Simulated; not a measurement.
Perturbing H₃OF

Base: a Materials Project structure (computed, not necessarily an observed phase), ions relaxed with PBE at fixed cell.

```
H O F
1.0
     5.89214    0.00000    0.00000
     0.00000    4.17123    0.00000
     0.00000    0.00000    6.10260
H O F
12 4 4
Direct
  0.80216 0.25000 0.54110
  0.19784 0.75000 0.45890
  0.30216 0.25000 0.95890
  0.69784 0.75000 0.04110
  0.10129 0.54582 0.24086
  0.89871 0.04582 0.75914
  0.60129 0.95418 0.25914
  0.39871 0.45418 0.74086
  0.60129 0.54582 0.25914
  0.39871 0.04582 0.74086
  0.10129 0.95418 0.24086
  0.89871 0.45418 0.75914
  0.57754 0.75000 0.16521
  0.42246 0.25000 0.83479
  0.07754 0.75000 0.33479
  0.92246 0.25000 0.66521
  0.63438 0.25000 0.37340
  0.36562 0.75000 0.62660
  0.13438 0.25000 0.12660
  0.86562 0.75000 0.87340
```

Atoms are numbered from 1 in the order listed; like atoms form one site, named after its first atom.

The numbers come from a DFT calculation (PBE, plane waves and PAW, scalar-relativistic, 420 eV cutoff, Γ-centred 4×5×4 k-points, Fermi–Dirac smearing 0.02 eV).

**Question.** Variant: equal xy, yz and zx engineering shear strains of -4 %, ions at fixed fractional positions. What happens to the gradients (10²¹ V/m²)?

**Answer.** 

```json
{"site": "H1", "atoms": "1, 2", "V_zz base": "1.84", "η base": "0.18", "V_zz variant": "2.24", "η variant": "0.15"}
{"site": "H3", "atoms": "3, 4", "V_zz base": "1.84", "η base": "0.18", "V_zz variant": "1.49", "η variant": "0.20"}
{"site": "H5", "atoms": "5, 12", "V_zz base": "1.88", "η base": "0.15", "V_zz variant": "2.09", "η variant": "0.14"}
{"site": "H6", "atoms": "6, 11", "V_zz base": "1.88", "η base": "0.15", "V_zz variant": "1.58", "η variant": "0.15"}
{"site": "H7", "atoms": "7, 10", "V_zz base": "1.88", "η base": "0.15", "V_zz variant": "2.40", "η variant": "0.13"}
{"site": "H8", "atoms": "8, 9", "V_zz base": "1.88", "η base": "0.15", "V_zz variant": "1.54", "η variant": "0.17"}
{"site": "O13", "atoms": "13, 14", "V_zz base": "-11.63", "η base": "0.03", "V_zz variant": "-11.93", "η variant": "0.08"}
{"site": "O15", "atoms": "15, 16", "V_zz base": "-11.63", "η base": "0.03", "V_zz variant": "-11.36", "η variant": "0.15"}
{"site": "F17", "atoms": "17, 18", "V_zz base": "-6.73", "η base": "0.06", "V_zz variant": "-6.51", "η variant": "0.22"}
{"site": "F19", "atoms": "19, 20", "V_zz base": "-6.73", "η base": "0.06", "V_zz variant": "-6.94", "η variant": "0.06"}
```

The largest change of V_zz is on H7, from 1.88 to 2.40. The whole tensor moves most on O13, by 1.25 along its most changed direction. In per cent, |V_zz| changes by -19 to +28 on H, -2 to +3 on O, -3 to +3 on F (all sites that start above 0.5). Where |V_zz| stays above 0.1, η moves most on F17, from 0.06 to 0.22. The number of symmetry-distinct sites goes from 4 to 10.

For the variant: The atoms aren't relaxed in the changed cell (largest force 1.8 eV/Å).

Of two timed runs behind this (inputs of 20 atoms), the shorter took 12 s of wall time and the longer 21 s, on one thread of Intel Xeon 6975P-C (Granite Rapids). Launch command: `dft run input.yaml --threads 1 --pin off --max-ram 2560MiB --backend cpu --events-out ev --progress --plain --runs-dir out`. The hosts were shared, and the program was a development build.
